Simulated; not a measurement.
**MoS2: S vacancy**

Method: DFT PBE, scalar-relativistic, plane waves, PAW. Run with 420 eV cutoff, 2×2×2 k-mesh, shifted by half a step, Gaussian smearing of 0.01 eV, collinear spin in charge +1, -1 alone.

Host crystal, relaxed:

```
Mo S
1.0
     1.59259    0.91948    7.43832
    -1.59259    0.91948    7.43832
     0.00000   -1.83896    7.43832
Mo S
1 2
Direct
  0.99978 0.99978 0.99978
  0.40313 0.40313 0.40313
  0.26309 0.26309 0.26309
```

Supercell of 39 atoms, rows in host cell vectors: 2 1 -2; -2 2 1; 1 -2 2. Atoms relax at the host's cell, keeping the symmetry that the supercell leaves at the site. The cell is small, so energies carry finite-size errors of tenths of an eV. The host's Kohn–Sham gap is 1.45 eV. Atoms are taken from and returned to the elements' standard states. Charged cells are corrected for image charges with the computed static dielectric tensor (mean 9.7) and aligned with the host's potential at far atoms (alignment terms reach 0.91 eV; the program doubts the alignment in some charges, where it is up to 0.91 eV). No band-filling term is added, and the Fermi level counts from the host's valence band top.

Defect: S vacancy set at (0.403, 0.403, 0.403) of the host cell. Before relaxation its nearest neighbours are 3 Mo at 2.41 Å.

```tsv
charge	E_f at the valence band top (eV)	over the neutral state (eV)	moment (μB)	largest move (Å)	atoms near the site
+2	3.73	1.05	0.00	0.08	3 Mo at 2.42 Å
+1	2.98	0.30	0.50	0.08	3 Mo at 2.42 Å
0	2.68	0.00	0.00	0.09	3 Mo at 2.41 Å
-1	3.87	1.19	1.00	0.08	3 Mo at 2.43 Å
```

Among the charges computed the stable one is 0 at the valence band top, changing to -1 at 1.19 eV. In charge +2, +1 the extra carrier would gain by moving to a band edge of the host, so it isn't bound in the gap. In charge +1, -1 the cell has partly filled bands: a level of the defect may be part filled, the carrier may sit in the host's bands, or levels may cross between the k points, so transitions that involve it are doubtful. Other sites of the defect weren't tried. Fractional moments come from partly filled bands of the small cell.

Cost: 7 of the runs behind this took 3.3 to 89 s of wall time each (median 51 s), on 1 to 10 threads of various AMD EPYC and Intel Xeon processors (where recorded). For example: PBE relaxation (4 runs, 38 atoms), 41 to 89 s each on 4 threads; PBE single point (39 atoms), 65 s on 4 threads. Launch command of the longest: `dft run input.yaml --threads 4 --pin off --max-ram 10240MiB --backend cpu --events-out ev --progress --plain --runs-dir out`. The times give a sense of scale, and aren't a controlled comparison. Some machines were shared, and the program was a development build.
